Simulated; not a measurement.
**SrH₂I₂O₇: Electric field gradients**

The cell is a structure deposited in the COD, ions relaxed with PBE at fixed cell.

Space group C2/c (No. 15); a = 13.1012, b = 7.7480, c = 8.9003 Å, β = 132.56°.

| site | Wyckoff | site symmetry | x | y | z |
| --- | --- | --- | --- | --- | --- |
| Sr | 4e | 2 | 0.5000 | 0.6531 | 0.7500 |
| H | 8f | 1 | 0.4713 | 0.2571 | 0.6362 |
| I | 8f | 1 | 0.3130 | 0.0337 | 0.7995 |
| O11 | 8f | 1 | 0.3151 | 0.0879 | 0.0021 |
| O15 | 8f | 1 | 0.4216 | 0.8355 | 0.9125 |
| O19 | 8f | 1 | 0.1432 | 0.9338 | 0.6221 |
| O23 | 4e | 2 | 0.5000 | 0.3296 | 0.7500 |

One atom of each set is listed; the run and its k-mesh use a cell of 24 atoms with edges of 7.61, 7.61, 8.90 Å.

Computed with an electronic-structure code: DFT, PBE, plane waves and PAW, scalar-relativistic, 420 eV cutoff, Γ-centred 3×3×3 k-points, Fermi–Dirac smearing 0.02 eV.

Conventions: |V_zz| ≥ |V_yy| ≥ |V_xx|, η = (V_xx − V_yy)/V_zz, C_Q = eQV_zz/h.

⁸⁷Sr: I = 9/2, Q = 305.0 mb; ²H: I = 1, Q = 2.858 mb; 127I: I = 5/2, Q = -688.2 mb; O-17: I = 5/2, Q = -25.58 mb. Quadrupole moments are those of Pyykkö's year-2017 table.

```tsv
site	atoms	first shell	V_zz (10²¹ V/m²)	η	C_Q (MHz)
Sr	2	7 O at 2.51–2.74 Å; also 2 O at 3.13 Å	7.57	0.01	55.9
H	4	1 O at 0.98 Å; also 1 O at 1.78 Å	3.47	0.12	0.240
I	4	3 O at 1.81–1.86 Å	-51.0	0.12	848
O11	4	1 I at 1.83 Å; also 2 Sr at 2.74–3.13 Å, 1 I at 2.83 Å	14.60	0.08	-9.03
O15	4	1 I at 1.86 Å; also 1 H at 1.78 Å, 1 Sr at 2.67 Å	13.57	0.07	-8.40
O19	4	1 I at 1.81 Å; also 2 Sr at 2.56–3.26 Å	13.98	0.13	-8.64
O23	2	2 H at 0.98 Å, angle 110°; also 1 Sr at 2.51 Å	-13.71	0.83	8.48
```

At O11, O15 and O19 V_zz points along its bond to I (within 3°) in each case. At H V_zz points along its bond to O (within 1°). At I V_zz stands upright on the plane through its three neighbours (within 3°).

Without spin–orbit coupling the gradients at and beside I can be off by some per cent, at some sites by more. The lattice is static: at room temperature water may turn and average the couplings of its hydrogen.

The relaxation (7 steps) took 2.1 min of wall time (2.1 min of CPU time) and 0.77 GiB at its peak, on 1 thread of Arm Neoverse V2 (aarch64; 8 cores open to the job, memory cap 3.0 GiB, no GPU), a shared host with a load of 0.4 a core.
